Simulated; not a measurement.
**Au: relaxation of cell and atoms with PBEsol**

Crystal: Au.

```
Au
1.0
     2.81549    0.00000    0.00000
    -0.01296    2.82018    0.00000
    -1.13789   -1.18541    4.92401
Au
2
Direct
  0.67286 0.66596 0.27405
  0.32714 0.33404 0.72594
```

This isn't the form of Au at room conditions, which is fcc.

```yaml
Program: an electronic-structure code
Task: relaxation of cell and atoms
Functional: PBEsol
Potentials_or_basis: built-in PAW
Cutoff: "420 eV (not typed: the program's choice for these potentials)"
k_mesh: 10 × 10 × 6
Occupations: fermi-dirac, width 0.05 eV
Spin: no spin polarisation
Target_pressure: 5 GPa
Target_pressure_GPa: 5
```

```json
{
 "Relaxed volume": "16.59 Å³/atom",
 "Relaxed cell": "a = 2.885 Å, b = 2.885 Å, c = 3.988 Å, α = 89.99°, β = 89.99°, γ = 90.11°",
 "Space group after relaxing (to 0.05 Å)": "I4/mmm (No. 139)",
 "Energy change on relaxing (the enthalpy is what falls)": "-165.4 meV/atom",
 "Ionic steps": "18",
 "Pressure after relaxing": "5.0 GPa",
 "Band gap on the k mesh": "none (metal or under the smearing width)"
}
```

The path:
```csv
step,energy change (eV),largest force (eV/Å),volume (Å³)
1,0.0000,0.1271,39.10
2,0.0336,0.5550,34.14
3,-0.0960,0.1691,35.54
4,-0.1940,0.1683,35.23
5,-0.2739,0.1248,34.17
6,-0.2929,0.2135,32.97
7,-0.3103,0.0117,33.14
8,-0.3120,0.0034,33.14
9,-0.3136,0.0159,33.15
10,-0.3172,0.0278,33.11
11,-0.3188,0.0087,32.97
12,-0.3270,0.0027,33.14
13,-0.3277,0.0002,33.16
14,-0.3276,0.0001,33.15
15,-0.3277,0.0000,33.16
16,-0.3297,0.0000,33.16
17,-0.3309,0.0001,33.19
18,-0.3309,0.0001,33.19
```

Final structure:
```yaml
crystal:
  lattice:
    - [2.86141, -0.02068, 0.36710]
    - [-0.03388, 2.85930, 0.38034]
    - [-0.50572, -0.52644, 3.92035]
  atoms:
    - { symbol: Au, position: [0.75000, 0.75000, 0.25000] }
    - { symbol: Au, position: [0.25000, 0.25000, 0.75000] }
```

Levels at points of the mesh, in eV from the Fermi level:
| k point | band 17 | band 18 | band 19 | band 20 | band 21 | band 22 |
| --- | --- | --- | --- | --- | --- | --- |
| (0.00, 0.00, 0.00) | -1.95 | -1.56 | -1.55 | 1.18 | 6.39 | 9.79 |
| (0.00, 0.00, -0.50) | -3.54 | -3.54 | -2.65 | -2.65 | 14.90 | 14.90 |
| (0.00, -0.50, 0.00) | -3.24 | -3.24 | -0.32 | -0.32 | 8.99 | 8.99 |
| (0.00, -0.50, -0.50) | -1.85 | -1.85 | -1.12 | -1.12 | 3.27 | 3.27 |
| (-0.50, 0.00, 0.00) | -3.24 | -3.24 | -0.32 | -0.32 | 8.99 | 8.99 |
| (-0.50, 0.00, -0.50) | -1.85 | -1.85 | -1.12 | -1.12 | 3.26 | 3.27 |
| (-0.50, -0.50, 0.00) | -1.49 | -1.48 | 0.76 | 0.80 | 5.83 | 5.88 |
| (-0.50, -0.50, -0.50) | -1.65 | -1.65 | 4.68 | 4.68 | 6.43 | 6.43 |

It took 2.4 min on 2 threads of Arm Neoverse V1 (shared host), peak memory 0.54 GiB.

Caveat: the volume moved by over 15 %; the plane-wave basis is chosen anew once the cell has moved, so the energies of steps on either side of that aren't comparable; the PAW data sets come from PBE, with cores solved anew for the run's functional, which leaves a small shift of forces and pressure. The run has no spin-orbit coupling, so splittings on Au are missing.
